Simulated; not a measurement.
Crystal: NaFeO2.

```
Fe Na O
1.0
     1.50900    0.87122    5.33705
    -1.50900    0.87122    5.33705
     0.00000   -1.74245    5.33705
Fe Na O
1 1 2
Cartesian
  0.0000 0.0000 8.0056
  0.0000 0.0000 0.0000
  0.0000 0.0000 3.7604
  0.0000 0.0000 12.2508
```

The cell is a database's computed one.

Base run:

```yaml
Program: an electronic-structure code
Functional: PBEsol
Potentials_or_basis: all-electron LAPW, scalar-relativistic
Cutoff: 357 eV (chosen from the basis error)
Basis_error_allowed: 0.002 eV/atom
k_mesh: 10 × 10 × 10
Occupations: fermi-dirac, width 0.05 eV
Spin: collinear spin, ferromagnetic start
Starting_moments: "[3.0, 0.0, 0.0, 0.0] μB"
Hubbard_terms: Fe d U = 6 eV
```

Its results: band gap on the k mesh 2.03 eV, indirect (least direct gap 2.20 eV); pressure 2.3 GPa; net moment 5.00 μB per cell; site moments Fe +4.21; Na +0.01; O +0.29 μB; largest force 0.024 eV/Å.

Problem. The run is repeated on the same cell with these changes: hubbard terms from Fe d U = 6 eV to Fe d U = 8 eV. What comes out?

Solution. Band gap on the k mesh 2.69 eV, indirect (least direct gap 2.87 eV); pressure 3.0 GPa; net moment 5.00 μB per cell; site moments Fe +4.27; Na +0.01; O +0.26 μB; largest force 0.014 eV/Å.

Caveats: the magnetic state may not be the lowest; U is the effective U less J, on atomic orbitals that reach past the spheres; a cell with one magnetic atom can't hold antiferromagnetic order, which such compounds often take; the density of states is complete only up to the lowest level of the last band computed.

A k mesh can miss the band edges.

Two timed runs behind this (inputs of 4 atoms) needed 2.1 min of wall time each, on 4 threads of Intel Xeon at 2.5 GHz (Skylake/Cascade Lake). Launch command: `dft run input.yaml --threads 4 --pin off --max-ram 12288MiB --backend cpu --events-out ev --progress --plain --runs-dir out`. The hosts were shared, so the times are rough. The program was a development build.
